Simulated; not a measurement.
HgO: strain energy, fitted

HgO, P3_221, a = 3.663 Å, c = 8.842 Å. This isn't the usual stable structure of the compound. The program: PBE+D3(BJ), PAW, 420 eV, Γ-centred 9×9×4 mesh on 6 atoms, Gaussian smearing 0.02 eV; no spin polarisation. Series: shear of c along a, cell held, atoms relaxed; x is the strain in per cent (engineering shear). y is the free energy over the unstrained cell, V0 = 17.124 Å³/atom. Symmetry makes y even in x.

| x (%) | y (meV/atom) |
| --- | --- |
| 0.0 | 0.00 |
| 2.0 | 0.25 |
| 4.0 | 0.98 |
| 6.0 | 2.17 |
| 8.0 | 3.83 |
| 12.0 | ? |

Question: Fit y = c2 x² + c4 x⁴ to the other rows, turn c2 into a modulus, and predict the missing energy.

Answer: Least squares on the rows shown. y = 0.06123 x² − 2.206×10⁻⁵ x⁴. In eV per unit strain² c2 is 0.6123; this is the shear stiffness (E = ½ C V0 γ²): 2 × 0.6123 × 160.2 / (17.124) = 11.5 GPa. At x = 12.0 the fit asked for gives 8.36 meV/atom. The run gave 8.43 meV/atom, so the fit is 0.07 meV/atom too low, a small miss on the scale of the series. The form still works here, 50 % of the fitted range beyond its end.

Spin–orbit coupling is left out, which can shift energies with elements as heavy as these.

Cost: 6 runs of about 10 core-minutes in all, on Intel Xeon 6975P-C (Granite Rapids) (shared hosts).